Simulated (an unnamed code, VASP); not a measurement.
## HgSe: VASP beside the unnamed code

```
Hg Se
1.0
     0.00000    2.90461    2.90461
     2.90461    0.00000    2.90461
     2.90461    2.90461    0.00000
Hg Se
1 1
Direct
  0.00000 0.00000 0.00000
  0.50000 0.50000 0.50000
```

Alike in both runs: task electric field gradients; functional PBEsol; k mesh 10 × 10 × 10; occupations fermi-dirac, width 0.03 eV; no spin polarisation.

|  | VASP | unnamed code |
| --- | --- | --- |
| version | VASP 6.6.1 | unnamed code |
| potentials or method | VASP PAW PBE potentials, release 64 (Hg, Se), cutoff 520 eV | all-electron PAW with datasets made for the crystal, scalar-relativistic |

The unnamed code gave:

```
pressure (GPa)                                                 : -4.5
Vzz of the field gradient on the site that differs most (V/Å²) : 0.0
```

**Question.** What did VASP give for the same quantities?

**Answer.** Pressure (GPa): -4.2; Vzz of the field gradient on the site that differs most (V/Å²): 0.0.

The unnamed code ran all-electron here, so the differences hold the error of VASP's frozen core and of both bases. The unnamed code warned: «gradients_without_spin_orbit».

Caveats: the PAW data sets were made with another functional, which shifts forces and pressure a little (VASP). Spin-orbit coupling is left out, which matters for the levels of Hg.

Cost of the runs:

- unnamed code: 6.2 s of wall time on 1 thread (processor not recorded), started by `dft run input.yaml --threads 1 --pin off --max-ram 2048MiB --backend cpu --events-out ev --progress --plain --runs-dir out`.

Each run was timed once on a shared host, so it is rough. A time includes anything else that the run computed. The unnamed code was a development build. These times show the scale of the cost.
